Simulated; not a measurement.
**HfPd: properties at the relaxed cell**

The task here is to estimate one member of a computed series from the others.

Program: an electronic-structure code. Level of theory: DFT PBE, scalar-relativistic, plane waves, PAW. These are calculated values, not measurements.

1 further run of the same task is left out (set aside as unsound or not needed).

### The structure to begin with

Symmetry: Pm-3m, No. 221, cubic system. Conventional cell: a = 3.331 Å, b = 3.331 Å, c = 3.331 Å, α = 90.00°, β = 90.00°, γ = 90.00°. Around Hf (site symmetry m-3m) lie 8 Pd at 2.88 Å. Pd (site symmetry m-3m) has 8 Hf at 2.88 Å as nearest neighbours.

Structure file:

```
Hf Pd
1.0
     3.33102    0.00000    0.00000
     0.00000    3.33102    0.00000
     0.00000    0.00000    3.33102
Hf Pd
1 1
Cartesian
  0.0000 0.0000 0.0000
  1.6655 1.6655 1.6655
```

It goes back to an entry of the Materials Project, which need not be the stable form.

This cell was relaxed beforehand with the same method: volume 18.48 Å³/atom, gap on the mesh none (metal).

The first run:

File input.yaml:

```yaml
crystal:
  lattice:
    - [3.3310190969, 0.0, 0.0]
    - [0.0, 3.3310190969, 0.0]
    - [0.0, 0.0, 3.3310190969]
  atoms:
    - { symbol: Hf, position: [0.0, 0.0, 0.0] }
    - { symbol: Pd, position: [0.5, 0.5, 0.5] }
basis:
  ecutwfc: 420
kpoints:
  mp_grid: { grid: [12, 12, 12] }
hamiltonian:
  xc: pbesol
scf:
  occupations: { method: gaussian, width: 0.1 }
output:
  forces: true
  stress: true
  eigenvalues: true
relax:
  adjacent_minimum: "off"
  f_tol: 0.005
  max_steps: 50
  cell: { stress_tol: 0.05 }
```

Command:

```
$ dft run input.yaml --threads 1 --pin off --max-ram 2560MiB --backend cpu --events-out ev --progress --plain --runs-dir out
```

Among the steps run: Relaxing with PBEsol; The cell under PBE+D3(BJ); Relaxing with LDA.

One of the session's tables, all rows but one given; the rest of the session is left out.

It belongs to the step «One structure, several functionals». 

| functional | a (Å) | b (Å) | c (Å) | volume (Å³/atom) |
| --- | --- | --- | --- | --- |
| PBE | 3.331 | 3.331 | 3.331 | 18.48 |
| PBEsol | 3.285 | 3.285 | 3.285 | 17.73 |
| PBE+D3(BJ) | 3.294 | 3.294 | 3.294 | 17.88 |
| LDA | ? | ? | ? | ? |

Estimate the missing values for LDA.

As computed: a (Å): 3.253; b (Å): 3.253; c (Å): 3.253; volume (Å³/atom): 17.22. In the column «a (Å)» it is the lowest.

Wall time of the runs with 2 atoms in the input, where recorded: PBE cell relaxation, 21 s; PBE+D3(BJ) cell relaxation, 22 s; LDA cell relaxation, 22 s; PBEsol cell relaxation, 23 s. They ran on one thread of Arm Neoverse V2. This isn't a like-for-like benchmark. The hosts were shared with other jobs. The program was a development build.
